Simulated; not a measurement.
Runs of the program on EuFe2As2. It takes space group Fmmm (No. 69, orthorhombic). Conventional cell: a = 5.498 Å, b = 5.555 Å, c = 12.059 Å, α = 90.00°, β = 90.00°, γ = 90.00°. Eu (site symmetry mmm) has 8 As at 3.21 to 3.23 Å and 8 Fe at 3.59 Å as nearest neighbours. As (site symmetry mm2) is surrounded by 4 Fe at 2.38 Å. Around Fe (site symmetry 222) lie 4 As at 2.38 Å.

```tsv
level	gap on the mesh (eV)	pressure (GPa)	moment (μB)	relaxed volume (Å³/atom)
PBEsol+D4	none	0.0	(b)	15.65
PBEsol+D3(BJ)-ATM	none	0.0	6.74	(a)
PBEsol	none	0.0	6.79	16.02
PBEsol+D3(BJ)	none	0.0	(c)	15.33
```

Alike in all rows: task relaxation of cell and atoms; potentials or basis built-in PAW; spin collinear, ferromagnetic start; cell relaxed; k mesh 7 × 7 × 7; cutoff (eV) 420; smearing fermi-dirac 0.05 eV.

Problem. Estimate the missing entries.

Solution. (a) 15.44; (b) 6.76; (c) 6.73.

Caveats: the plane-wave basis is chosen anew once the cell has moved, so the energies of steps on either side of that aren't comparable; spin-orbit coupling is left out, which moves the levels of the heavy elements; without U or exact exchange the f levels are misplaced, which can close gaps and shift moments and volumes; only a ferromagnetic start was run, and an antiferromagnetic order may lie lower in energy; the PAW data sets come from PBE, with cores solved anew for the run's functional, which leaves a small shift of forces and pressure; the volume moved by over 15 % (some runs); pairwise dispersion overbinds metals, which lowers pressure and volume (some runs).

A k mesh can miss the band edges, and the runs leave out spin-orbit coupling on As, Eu.

A gap of «none» marks a metal or a gap under the smearing width.

Run times: 4 timed runs behind this (inputs of 5 atoms) took 4.2 to 4.6 min of wall time each, on 2 threads of Intel Xeon Platinum 8124M (Skylake/Cascade Lake). Among them: PBEsol+D4 cell relaxation, 4.2 min; PBEsol+D3(BJ) cell relaxation, 4.4 min; PBEsol cell relaxation, 4.6 min. Launch command: `dft run input.yaml --threads 2 --pin off --max-ram 5632MiB --backend cpu --events-out ev --progress --plain --runs-dir out`. This isn't a like-for-like benchmark. The hosts were shared, so the times are rough. The program was a development build.
